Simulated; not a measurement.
ZrRu (Pm-3m): PBEsol against LDA

```xyz
2
Lattice="3.2320 0.0000 0.0000 0.0000 3.2320 0.0000 0.0000 0.0000 3.2320" Properties=species:S:1:pos:R:3 pbc="T T T"
Zr    1.6160    1.6160    1.6160
Ru    0.0000    0.0000    0.0000
```

This cell (16.88 Å³ an atom) was relaxed by PAW under PBEsol, and each functional gets its own cell relaxed so. Quantity: elastic moduli (Hill averages, relaxed ions; θ_D from sound speeds over directions).

Runs: (1) PBEsol, all-electron LAPW, scalar-relativistic; k mesh 14×14×14, strains of ±0.005, Fermi-Dirac smearing of 0.080 eV, basis error target 1 meV/atom. (2) LDA, all-electron LAPW, scalar-relativistic; k mesh 14×14×14, strains of ±0.005, Fermi-Dirac smearing of 0.100 eV, basis error target 1 meV/atom.

Under PBEsol: B = 198 GPa, G = 84.5 GPa, C11 = 357 GPa, C44 = 67.1 GPa, ν = 0.314, θ_D = 385 K.

Problem. Which way does LDA move the volume, and by how much?

Solution. a = 3.209 Å, 16.52 Å³ an atom: 2.1 % smaller.

Problem. What does LDA give for these quantities?

Solution. 

```tsv
quantity	PBEsol	LDA	change
B	198 GPa	210 GPa	+6 %
G	84.5 GPa	84.7 GPa	under 1 %
C11	357 GPa	367 GPa	+3 %
C44	67.1 GPa	67.6 GPa	under 1 %
ν	0.314	0.322	+3 %
θ_D	385 K	385 K	under 1 %
```

Known limits: responses of metals move with mesh and smearing; the softest shear constant rests on one k mesh, and a soft shear can herald a distortion on cooling.

Wall-clock times with 2 atoms in the input: PBEsol elastic-constant run, 5.8 min on one thread of Intel Xeon Platinum 8488C (Sapphire Rapids); LDA elastic-constant run, 15 min on one thread of Arm Neoverse V2. Each time covers all that its run computed. The hosts were shared with other jobs. The program was a development build.
